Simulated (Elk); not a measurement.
Runs of Elk 11.2.3 (patched build) on BN. Symmetry: F-43m, No. 216, cubic system. The conventional cell has a = 3.626 Å, b = 3.626 Å, c = 3.626 Å, α = 90.00°, β = 90.00°, γ = 90.00°. N (site symmetry -43m) is surrounded by 4 B at 1.57 Å. B (site symmetry -43m) has 4 N at 1.57 Å as nearest neighbours. The cell is a database's computed one.

| level | k mesh | muffin-tin radii | V0 of scaled cells (Å³/atom) | B0 (GPa) |
| --- | --- | --- | --- | --- |
| LDA | 13 × 13 × 13 | N 1.37, B 1.37 bohr | 5.74 | 403 |
| PBEsol+D4 | 10 × 10 × 10 | N 1.37, B 1.37 bohr | 5.81 | (a) |
| PBEsol+D3 | 10 × 10 × 10 | N 1.37, B 1.37 bohr | 5.83 | 390 |
| PBEsol | 10 × 10 × 10 | N 1.37, B 1.37 bohr | 5.86 | 386 |
| PBEsol+D3(BJ) | 10 × 10 × 10 | N 1.37, B 1.37 bohr | 5.80 | (b) |
| PBE | 13 × 13 × 13 | B 1.37, N 1.37 bohr | 5.95 | 372 |
| PBEsol | 13 × 13 × 13 | N 1.37, B 1.37 bohr | 5.86 | 386 |

Alike in all rows: task equation of state; potentials or basis APW+lo converged; no spin polarisation; cell as given; smearing fermi-dirac 0.05 eV; rgkmax 10.

Task: Fill in the values left out.

Result: (a) 394; (b) 393.

Not every run made on this cell is shown here.

Wall time of the runs with 2 atoms in the input: PBEsol+D4 equation of state, 18 min on 2 threads; LDA equation of state, 24 min on 4 threads; PBE single point, 28 min on 4 threads; PBEsol single point, 46 min on 4 threads. They ran on various Arm Neoverse and Intel Xeon processors. This isn't a like-for-like benchmark. The hosts were shared, so the times are rough.
